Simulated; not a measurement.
Two states of NiF2

```
Ni F
1.0
     4.58984    0.00000    0.00000
     0.00000    4.58984    0.00000
     0.00000    0.00000    3.04390
Ni F
2 4
Direct
  0.00000 0.00000 0.00000
  0.50000 0.50000 0.50000
  0.30356 0.30356 0.00000
  0.19644 0.80356 0.50000
  0.69644 0.69644 0.00000
  0.80356 0.19644 0.50000
```

The numbers come from plane-wave PAW DFT: PBE, 420 eV, 5×5×8 Γ-centred k points, fermi-dirac occupations (width 0.1477 eV). Nothing was relaxed.

State A: Ni1 down, Ni2 up (collinear spin). State B: Ni1 up, Ni2 up (collinear spin).

Q: Which state is lower, and how do they differ?

A: State A is lower by 24.1 meV an atom at zero smearing; in free energy at this smearing B lies +22.9 meV an atom from A.

```
state  free energy (meV/atom)  largest moment in a small sphere (μB)  net moment (μB/cell)  gap on mesh (eV)  pressure (GPa)  largest force (eV/Å)
    A                     0.0                                   1.58                  0.00              1.46             9.5                  0.12
    B                    22.9                                   1.66                  3.99              0.77            10.4                  0.07
```

Origin: a database entry at a rescaled volume. Caveats: gaps of Fe, Co and Ni magnets come out low on these datasets; an odd or shifted mesh can miss the band edges, so this level's true gap may be smaller; atoms or cell far from equilibrium.

Cost: of two timed runs behind this (inputs of 6 atoms), the shorter took 31 s of wall time and the longer 63 s, on one thread (processor not recorded). The program was a development build.
